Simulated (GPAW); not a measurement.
TaN:

```xyz
4
Lattice="2.9218 0.0000 0.0000 -1.4609 2.5303 0.0000 0.0000 0.0000 5.9165" Properties=species:S:1:pos:R:3 pbc="T T T"
Ta    0.0000    0.0000    2.9583
Ta    0.0000    0.0000    0.0000
N     0.0000    1.6869    1.4791
N     1.4609    0.8434    4.4374
```

The cell comes from a database or a generator and needn't be the stable form of this composition.

| Quantity | Value |
| --- | --- |
| Program | GPAW 26.7.0 |
| Task | relaxation of cell and atoms |
| Functional | RPBE |
| Dispersion | D3(BJ) |
| Potentials or basis | the program's PAW data sets (release 1.2.1) made for this functional |
| Cutoff | 800 eV |
| Basis | pw |
| k mesh | 7 × 7 × 4 |
| Occupations | fermi-dirac, width 0.05 eV |
| Spin | no spin polarisation |

At the start: pressure -37.3 GPa; volume 10.94 Å³/atom.

Task: How do energy, volume and symmetry change on relaxing?

Result: Over 6 steps the energy falls by 143.0 meV/atom and the volume is 9.79 Å³/atom (-10.5 %); space group P6_3/mmc (No. 194, to 0.05 Å).

Step by step:
| step | energy change (eV) | largest force (eV/Å) | pressure (GPa) | volume (Å³) |
| --- | --- | --- | --- | --- |
| 1 | 0.0000 | 0.0000 | -37.31 | 43.74 |
| 2 | -0.2429 | 0.0000 | -29.73 | 42.56 |
| 3 | -0.5606 | 0.0000 | 4.99 | 38.73 |
| 4 | -0.5701 | 0.0000 | -0.40 | 39.21 |
| 5 | -0.5708 | 0.0000 | -0.19 | 39.19 |
| 6 | -0.5722 | 0.0000 | 0.06 | 39.14 |

Final structure:
```
Ta N
1.0
     2.80752    0.00000    0.00000
    -1.40376    2.43138    0.00000
     0.00000    0.00000    5.73443
Ta N
2 2
Direct
  0.00000 0.00000 0.50000
  0.00000 0.00000 0.00000
  0.33333 0.66667 0.25000
  0.66667 0.33333 0.75000
```

Caveat: the real-space grid changes only in steps as the cell moves; pairwise dispersion overbinds metals, which lowers pressure and volume.

Cost: the RPBE+D3(BJ) cell relaxation behind this (4 atoms in its input) needed 2.7 min on one thread of Arm Neoverse V2. The host was shared with other jobs, which can slow a run.
